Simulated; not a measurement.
BeNi:

```xyz
2
Lattice="2.5870 0.0000 0.0000 0.0000 2.5870 0.0000 0.0000 0.0000 2.5870" Properties=species:S:1:pos:R:3 pbc="T T T"
Ni    1.2935    1.2935    1.2935
Be    0.0000    0.0000    0.0000
```

The cell comes from a database or a generator and needn't be the stable form of this composition.

Base run:

```yaml
Program: an electronic-structure code
Functional: PBE
Potentials_or_basis: built-in PAW
Cutoff: "420 eV (not typed: the program's choice for these potentials)"
k_mesh: 9 × 9 × 9
Occupations: fermi-dirac, width 0.05 eV
Spin: collinear spin, ferromagnetic start
Starting_moments: "[2.0, 0.0] μB"
Fixed_moment: 2 μB
```

Its results: pressure 28.0 GPa; site moments Ni +1.37; Be +0.25 μB.

Question: The run is repeated on the same cell with these changes: fixed moment from 2 μB to 1.5 μB; moments at the start from [2.0, 0.0] to [1.5, 0.0]. What comes out?

Answer: Pressure 19.2 GPa; site moments Ni +1.11; Be +0.15 μB.

Caveats: the total moment is fixed, so each spin has its own Fermi level; the thresholds are loose for stress; the pressure on the cell as given is tens of GPa (some runs).

Of two timed runs behind this (PBE single point; inputs of 2 atoms), the shorter took 0.68 s of wall time and the longer 0.72 s, on 2 threads of Intel Xeon 6975P-C (Granite Rapids). The hosts were shared, and the program was a development build.
